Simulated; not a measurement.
## Ti$_{2}$O$_{3}$: work and stress of cleavage

Method: DFT PBEsol, scalar-relativistic, plane waves, PAW. Settings: plane waves to 420 eV, k-mesh 11×5×4 (Γ-centred), Gaussian smearing 0.03 eV. No spin polarisation. Energies are free energies at this smearing, counted from the undisturbed cell; pressure is positive in compression.

The starting cell (relaxed at this level; this form isn't the usual structure):

```
CELL_PARAMETERS angstrom
0.00000 -2.95324 0.00000
1.45566 0.00000 -7.16899
10.12129 0.00000 -0.01492
ATOMIC_POSITIONS crystal
Ti 0.75000 0.34179 0.76737
Ti 0.75000 0.34179 0.26737
Ti 0.75000 0.97803 0.82280
Ti 0.75000 0.97803 0.32280
Ti 0.25000 0.02197 0.05420
Ti 0.25000 0.02197 0.55420
Ti 0.25000 0.65821 0.10963
Ti 0.25000 0.65821 0.60963
O 0.25000 0.15543 0.71789
O 0.25000 0.15543 0.21789
O 0.25000 0.49583 0.79578
O 0.25000 0.49583 0.29578
O 0.75000 0.17012 0.94585
O 0.75000 0.17012 0.44585
O 0.25000 0.82988 0.93115
O 0.25000 0.82988 0.43115
O 0.75000 0.50417 0.08122
O 0.75000 0.50417 0.58122
O 0.75000 0.84457 0.15911
O 0.75000 0.84457 0.65911
```

The cut lies on the cell's a–b face, a (1 0 0) plane (indices in the standard cell, whose axes needn't be the Cartesian ones shown) of area 21.60 Å², between layers 1.07 Å apart. Vector c is lengthened by d along the normal with the atoms' Cartesian places fixed: one unrelaxed cut a cell. The traction is positive where the two halves pull on each other.

```csv
d (Å),energy (J/m²),traction (GPa)
-0.30,0.92,-70.1
0.00,0.00,0.0
0.25,0.38,26.7
0.50,1.19,35.6
1.00,2.90,30.1
1.50,4.08,17.5
2.00,4.72,8.9
3.00,5.20,2.3
4.50,5.38,0.6
6.00,5.45,0.3
```

Question: What are the work of separation and the cleavage stress, and do they fit the universal binding curve?

Answer: The energy levels off near W ≈ 5.45 J/m² (the traction is down to 0.3 GPa), the energy of the two unrelaxed faces, 2.72 J/m² each on average. The largest sampled traction is 35.6 GPa at d = 0.50 Å, and a parabola through it and its two neighbours peaks at σ_max ≈ 37.2 GPa, d ≈ 0.66 Å. The curve E = W[1 − (1 + d/ℓ)exp(−d/ℓ)] peaks in traction at d = ℓ with σ_max = W/(eℓ); with 1 J/m² per Å = 10 GPa this W and σ_max give ℓ = 0.54 Å. A parabola through that curve at the same three d peaks at 0.62 Å, against 0.66 Å here, a fair fit. The cut parts unlike faces (O and O/Ti); in an ionic crystal that makes them polar, and the energy then depends on the thickness of the slab. The opened faces are metallic here, and spin polarisation, left out, could lower W. Real crystals break at far lower stress, because cracks concentrate it, and on the plane of lowest W, which needn't be this one.

The cut is rigid; relaxing the faces lowers these energies and usually the stresses.

The gap closes along the scan, which can put kinks into the curve.

Cost: 10 runs of about 12 core-minutes in all, on AMD EPYC 9R45 (Zen 5) (shared hosts).